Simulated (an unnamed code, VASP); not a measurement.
# MgTe in VASP and in the unnamed code

```
CELL_PARAMETERS angstrom
4.52000 0.00000 0.00000
-2.26000 3.91443 0.00000
0.00000 0.00000 7.33000
ATOMIC_POSITIONS crystal
Te 0.66667 0.33333 0.88500
Te 0.33333 0.66667 0.38500
Mg 0.66667 0.33333 0.50000
Mg 0.33333 0.66667 0.00000
```

Alike in both runs: task relaxation of cell and atoms; functional BLYP; dispersion D3(BJ); k mesh 7 × 7 × 4; occupations fermi-dirac, width 0.05 eV; no spin polarisation.

|  | VASP | unnamed code |
| --- | --- | --- |
| version | VASP 6.6.1 | unnamed code |
| potentials or method | VASP PAW PBE potentials, release 64 (Te, Mg) | unnamed-code PAW |
| plane-wave cutoff (eV) | 600 | 420 |
| valence electrons in the cell | 16 | 52 |

The unnamed code gave:

| Property | Result |
| --- | --- |
| gap on the k mesh at the Fermi level, each at its own relaxed structure (eV) | 2.80 |
| relaxed volume (Å³/atom) | 32.04 |
| relaxed cell length with the largest relative difference (Å) | 7.341 |
| energy change over the relaxation (meV/atom) | -4 |

Q: Estimate VASP's values.

A: gap on the k mesh at the Fermi level, each at its own relaxed structure (eV): 2.80; relaxed volume (Å³/atom): 32.18; relaxed cell length with the largest relative difference (Å): 7.352; energy change over the relaxation (meV/atom): -4.

The two sets of potentials don't hold the same shells in valence.

Caveats: spin-orbit coupling is left out, which moves the levels of the heavy elements; the PAW data sets were made with another functional, which shifts forces and pressure a little (VASP); odd divisions of the mesh miss points on the zone boundary, where band edges often lie, so the gap on the mesh can be too wide (unnamed code); the plane-wave basis is chosen anew once the cell has moved, so the energies of steps on either side of that aren't comparable (unnamed code); the PAW data sets come from PBE, with cores solved anew for the run's functional, which leaves a small shift of forces and pressure (unnamed code).

Run times:

|  | VASP | unnamed code |
| --- | --- | --- |
| wall time | not given | 26 s |
| run on | 1 core | 1 thread |
| processor | AMD EPYC 9R45 (Zen 5) | Intel Xeon at 2.3 GHz |
| launch command | `mpirun -np 1 vasp_std > vasp.out` | `dft run input.yaml --threads 1 --pin off --max-ram 3584MiB --backend cpu --events-out ev --progress --plain --runs-dir out` |

Each time is that of a single run on a shared host, so it is rough. The unnamed code's time covers its whole relaxation, of 5 steps. The unnamed code was a development build.
